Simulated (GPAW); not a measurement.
# Sn2Pt (Fm-3m) in GPAW: notebook

The runs below take Sn2Pt through band structure, with PBEsol, LDA.

Everything below comes from runs of GPAW 26.7.0. Logs are shortened: lines on timing, memory, paths and dates and some standing lists are left out, and cuts for length are marked. The log counts tension as positive stress, the text compression.

**1. The structure**

The structure is cubic, space group Fm-3m (No. 225). Conventional cell: a = 6.425 Å, b = 6.425 Å, c = 6.425 Å, α = 90.00°, β = 90.00°, γ = 90.00°. Pt (site symmetry m-3m) has 8 Sn at 2.78 Å as nearest neighbours. Sn (site symmetry -43m) is surrounded by 4 Pt at 2.78 Å.

**2. Band structure, PBEsol**

run.py reads:

```python
from ase import Atoms
from ase.dft.bandgap import bandgap
from ase.io import write
from ase.units import GPa
from gpaw import GPAW, PW, setup_paths

setup_paths.insert(0, '.')

atoms = Atoms(['Pt', 'Sn', 'Sn'],
              cell=[[0.0, 3.2125, 3.2125],
                    [3.2125, 0.0, 3.2125],
                    [3.2125, 3.2125, 0.0]],
              scaled_positions=[[0.0, 0.0, 0.0],
                                [0.75, 0.75, 0.75],
                                [0.25, 0.25, 0.25]],
              pbc=True)

calc = GPAW(mode=PW(600),
            xc='PBEsol',
            kpts={'size': (7, 7, 7), 'gamma': True},
            occupations={'name': 'fermi-dirac', 'width': 0.05},
            nbands=36,
            convergence={'density': 1e-05, 'energy': 1e-05},
            maxiter=150,
            txt='gpaw.txt')
atoms.calc = calc
energy = atoms.get_potential_energy()
forces = atoms.get_forces()
stress = atoms.get_stress()
calc.write('gs.gpw')
write('result.traj', atoms)
print(f'Energy: {energy:.6f} eV')
print('Forces (eV/A):')
print(forces.round(4))
print('Stress (GPa):', (stress / GPa).round(3))
print('Fermi level:', round(calc.get_fermi_level(), 4), 'eV')
print(f'Gap: {bandgap(calc)[0]:.4f} eV, direct: {bandgap(calc, direct=True)[0]:.4f} eV')

path = atoms.cell.bandpath('GXWKGLUWLK,UX', npoints=100, eps=1e-4)
bs_calc = calc.fixed_density(kpts=path, symmetry='off', nbands=53,
                             convergence={'bands': 'CBM+6.0', 'eigenstates': 1e-6}, txt='bands.txt')
bs = bs_calc.band_structure()
bs.write('bs.json')
print(f'Gap on the path: {bandgap(bs_calc)[0]:.4f} eV')
```

Potentials or basis: PAW data sets generated in the run's folder for this functional, pw.

Run with:

```bash
> gpaw-setup -f PBEsol Pt Sn
> OMP_NUM_THREADS=1 python run.py
```

gpaw.txt:

```text
__  _  _
 | _ |_)|_||  |
 |__||  | ||/\| - 26.7.0

Input parameters:
  mode=PW(ecut=600.0),
  convergence={'density': 1e-05, 'energy': 1e-05},
  kpts=MonkhorstPack(size=(7, 7, 7), gamma=True),
  maxiter=150,
  nbands=36,
  occupations=Occupations(name='fermi-dirac', width=0.05),
  xc=XC(name='PBEsol')

Diagonalizing LCAO Hamiltonian
Converting LCAO to pw mode

                      Sn

            Sn

       Pt

Atoms  # Å, Bohr magnetons
|   | symbol |        x |        y |        z |    initial magnetic moments |
|---|--------|----------|----------|----------|-----------------------------|
| 0 |     Pt | 0.000000 | 0.000000 | 0.000000 | ( 0.0000,  0.0000,  0.0000) |
| 1 |     Sn | 4.818750 | 4.818750 | 4.818750 | ( 0.0000,  0.0000,  0.0000) |
| 2 |     Sn | 1.606250 | 1.606250 | 1.606250 | ( 0.0000,  0.0000,  0.0000) |

Unit cell  # Å
| periodic |        x |        y |        z |  lengths |    angles |
|----------|----------|----------|----------|----------|-----------|
|      yes | 0.000000 | 3.212500 | 3.212500 | 4.543161 | 60.000000 |
|      yes | 3.212500 | 0.000000 | 3.212500 | 4.543161 | 60.000000 |
|      yes | 3.212500 | 3.212500 | 0.000000 | 4.543161 | 60.000000 |

Number of symmetries: 48
Symmetry operations  # r_c * U_cc + t_c -> r_c
|    | kind |            matrix            |
|----|------|------------------------------|
|  0 |  σ   |  1, 0, 0,  1, 0,-1,  1,-1, 0 |
|  1 |  C2  |  1, 0, 0,  1,-1, 0,  1, 0,-1 |
|  2 |  E   |  1, 0, 0,  0, 1, 0,  0, 0, 1 |
|  3 |  σ   |  1, 0, 0,  0, 0, 1,  0, 1, 0 |
|  4 |  C4  |  1, 0,-1,  1, 0, 0,  1,-1, 0 |
|  5 |  S6  |  1, 0,-1,  1,-1, 0,  1, 0, 0 |
|  6 |  σ   |  1, 0,-1,  0, 1,-1,  0, 0,-1 |
|  7 |  C3  |  1, 0,-1,  0, 0,-1,  0, 1,-1 |
|  8 |  S6  |  1,-1, 0,  1, 0, 0,  1, 0,-1 |
|  9 |  C4  |  1,-1, 0,  1, 0,-1,  1, 0, 0 |
| 10 |  C3  |  1,-1, 0,  0,-1, 1,  0,-1, 0 |
| 11 |  σ   |  1,-1, 0,  0,-1, 0,  0,-1, 1 |
| 12 |  σ   |  0, 1, 0,  1, 0, 0,  0, 0, 1 |
| 13 |  C4  |  0, 1, 0,  0, 1,-1, -1, 1, 0 |
| 14 |  C3  |  0, 1, 0,  0, 0, 1,  1, 0, 0 |
| 15 |  S6  |  0, 1, 0, -1, 1, 0,  0, 1,-1 |
| 16 |  C2  |  0, 1,-1,  1, 0,-1,  0, 0,-1 |
| 17 |  σ   |  0, 1,-1,  0, 1, 0, -1, 1, 0 |
| 18 |  S4  |  0, 1,-1,  0, 0,-1,  1, 0,-1 |
| 19 |  C4  |  0, 1,-1, -1, 1, 0,  0, 1, 0 |
| 20 |  C3  |  0, 0, 1,  1, 0, 0,  0, 1, 0 |
| 21 |  σ   |  0, 0, 1,  0, 1, 0,  1, 0, 0 |
| 22 |  S6  |  0, 0, 1,  0,-1, 1, -1, 0, 1 |
| 23 |  C4  |  0, 0, 1, -1, 0, 1,  0,-1, 1 |
| 24 |  S4  |  0, 0,-1,  1, 0,-1,  0, 1,-1 |
| 25 |  C3  |  0, 0,-1,  0, 1,-1,  1, 0,-1 |
| 26 |  C2  |  0, 0,-1,  0,-1, 0, -1, 0, 0 |
| 27 |  S6  |  0, 0,-1, -1, 0, 0,  0,-1, 0 |
| 28 |  S4  |  0,-1, 1,  1,-1, 0,  0,-1, 0 |
| 29 |  C4  |  0,-1, 1,  0, 0, 1, -1, 0, 1 |
| 30 |  C2  |  0,-1, 1,  0,-1, 0,  1,-1, 0 |
| 31 |  σ   |  0,-1, 1, -1, 0, 1,  0, 0, 1 |
| 32 |  C3  |  0,-1, 0,  1,-1, 0,  0,-1, 1 |
| 33 |  S6  |  0,-1, 0,  0, 0,-1, -1, 0, 0 |
| 34 |  S4  |  0,-1, 0,  0,-1, 1,  1,-1, 0 |
| 35 |  C2  |  0,-1, 0, -1, 0, 0,  0, 0,-1 |
| 36 |  C2  | -1, 1, 0,  0, 1, 0,  0, 1,-1 |
| 37 |  S6  | -1, 1, 0,  0, 1,-1,  0, 1, 0 |
| 38 |  S4  | -1, 1, 0, -1, 0, 1, -1, 0, 0 |
| 39 |  C3  | -1, 1, 0, -1, 0, 0, -1, 0, 1 |
| 40 |  S6  | -1, 0, 1,  0, 0, 1,  0,-1, 1 |
| 41 |  C2  | -1, 0, 1,  0,-1, 1,  0, 0, 1 |
| 42 |  C3  | -1, 0, 1, -1, 1, 0, -1, 0, 0 |
| 43 |  S4  | -1, 0, 1, -1, 0, 0, -1, 1, 0 |
| 44 |  C2  | -1, 0, 0,  0, 0,-1,  0,-1, 0 |
| 45 |  i   | -1, 0, 0,  0,-1, 0,  0, 0,-1 |
[... 70 lines left out ...]
    |    s |        |      21.545 |    1.307 |
    |    d |        |      21.032 |    1.307 |

    Using partial waves for Pt as LCAO basis

  Sn:
    name:    Tin
    Z:       50.0
    valence: 14
    core:    36
    charge:  0.0  # [|e|]
    compensation charges:
      type: gauss
      rc: 0.38  # [Å]
      lmax: 2
    cutoffs:
      filter: 2.23  # [Å]
      core: 2.35  # [Å]
    projectors
    | kind |    occ | energy [eV] | rcut [Å] |
    |------|--------|-------------|----------|
    |   5s |  2.000 |     -10.584 |    1.201 |
    |   5p |  2.000 |      -3.711 |    1.270 |
    |   4d | 10.000 |     -25.798 |    1.185 |
    |    s |        |      16.628 |    1.201 |
    |    p |        |      23.501 |    1.270 |
    |    d |        |       1.413 |    1.185 |

    Using partial waves for Sn as LCAO basis

Reference energy: -836107.397692  # eV

eigensolver:
  PPCG
  Converge bands: occupied
  niter=2

density mixing:
  MSR1-Mixer
  Pratt-step length: 0.05
  Maximum mixing coefficient: 0.75
  Old densities: 10
  SVD Regularization: 0.005
  Good broyden scale: 1.0
  Trust region scale: 1.0
  Backstep threshold: 4.0
  History deletion threshold: 6.0
  Fourier metric: weight=20.0, sigma=0.015

occupation numbers:
  Fermi-Dirac:
    width: 0.0500  # eV

poisson solver:
  ecut: 4800.0  # eV

xc functional:
  name: PBEsol with 2 nearest neighbor stencil

convergence criteria:
- Maximum integral of absolute [dens]ity change: 1e-05 electrons / valence electron
- Maximum [total energy] change in last 3 cyles: 1e-05 eV / valence electron
- Maximum integral of absolute [eigenst]ate change: 4e-08 eV^2 / valence electron
maximum number of iterations: 150

SCF iterations
|iter     | |      energy | eigst |  dens |
|---------|-|-------------|-------|-------|
|iter:   1| |  -18.073445 | +0.41 |       |
|iter:   2| |  -18.035503 | -1.66 | -1.31 |
|iter:   3| |  -17.627976 | -2.00 | -1.34 |
|iter:   4| |  -17.619314 | -2.99 | -2.06 |
|iter:   5| |  -17.613434 | -3.64 | -2.20 |
|iter:   6| |  -17.613584 | -4.19 | -2.67 |
|iter:   7| |  -17.613595c| -6.17 | -3.89 |
|iter:   8| |  -17.613596c| -6.57 | -4.09 |
|iter:   9| |  -17.613596c| -7.55c| -5.11c|

Converged in 9 steps
Energy contributions relative to reference atoms: (reference = -836107.397692)

Energy contributions:
  Kinetic:           5.500536
  Coulomb:          -5.614600
  Zero:             -0.600908
  External:          0.000000
  Xc:              -16.894127
  Entropy:          -0.008994
  Spinorbit:         0.000000
  ----------------------------
  Free energy:     -17.618093
  Extrapolated:    -17.613596

dipole moment: (-22.063386, -22.063386, -22.063386)  # |e|*Ang

Fermi level: 9.013
Eigenvalues  # (at kpt = [0.000, 0.000, 0.000])
| band index |      eig [eV] | occ [0-2] |
|------------|---------------|-----------|
|          0 |       -44.348 |     2.000 |
|        ... |               |           |
|         12 |       -12.534 |     2.000 |
|         13 |        -2.875 |     2.000 |
|         14 |         3.633 |     2.000 |
|         15 |         3.633 |     2.000 |
|         16 |         3.633 |     2.000 |
|         17 |         5.302 |     2.000 |
[... 8 lines left out ...]
|         26 |        12.925 |     0.000 |
|         27 |        12.925 |     0.000 |
|        ... |               |           |
|         35 |        25.478 |     0.000 |

No gap
No difference between direct/indirect transitions

Forces  # eV/Ang
|        x |       y |        z |
|----------|---------|----------|
| -0.00000 | 0.00000 | -0.00000 |  # Pt   0
|  0.00000 | 0.00000 | -0.00000 |  # Sn   1
|  0.00000 | 0.00000 |  0.00000 |  # Sn   2

Stress tensor  # eV/Ang^3
|         x |         y |         z |
|-----------|-----------|-----------|
| -0.008179 | -0.000000 | -0.000000 |
| -0.000000 | -0.008179 |  0.000000 |
| -0.000000 |  0.000000 | -0.008179 |

# Writing to gs.gpw (mode='')
```

stdout:

```text
Energy: -17.613596 eV
Forces (eV/A):
[[-0.  0. -0.]
 [ 0.  0. -0.]
 [ 0.  0.  0.]]
Stress (GPa): [-1.31 -1.31 -1.31  0.   -0.   -0.  ]
Fermi level: 9.0125 eV
Gap: 0.0000 eV, direct: 0.0000 eV
Gap on the path: 0.0000 eV
```

Run time: 2.5 min. Hardware: 1 thread of Arm Neoverse V2, shared host; peak memory 0.47 GiB.

Results:

| Quantity | Value |
| --- | --- |
| Free energy | -17.6181 eV |
| Pressure | 1.3 GPa |
| Band gap along the path | none (metal or under the smearing width) |

Levels at the corners of the path, in eV from the Fermi level:
```
point  band 20  band 21  band 22  band 23  band 24  band 25
    Γ    -2.95     2.32     2.32     2.32     2.67     2.67
    X    -3.59    -3.48    -3.48    -0.63     2.01     7.05
    W    -3.77    -3.59    -2.32     2.11     2.11     4.28
    K    -3.70    -3.06    -2.35     0.25     3.54     4.65
    Γ    -2.95     2.32     2.32     2.32     2.67     2.67
    L    -3.67    -0.74    -0.74     0.65     0.94     2.69
    U    -3.70    -3.06    -2.35     0.25     3.54     4.65
    W    -3.77    -3.59    -2.32     2.11     2.11     4.28
    L    -3.67    -0.74    -0.74     0.65     0.94     2.69
    K    -3.70    -3.06    -2.35     0.25     3.54     4.65
    U    -3.70    -3.06    -2.35     0.25     3.54     4.65
    X    -3.59    -3.48    -3.48    -0.63     2.01     7.05
```

Caveat: spin-orbit coupling is left out, which moves the levels of the heavy elements.

(Continued in part 2 of 2.)
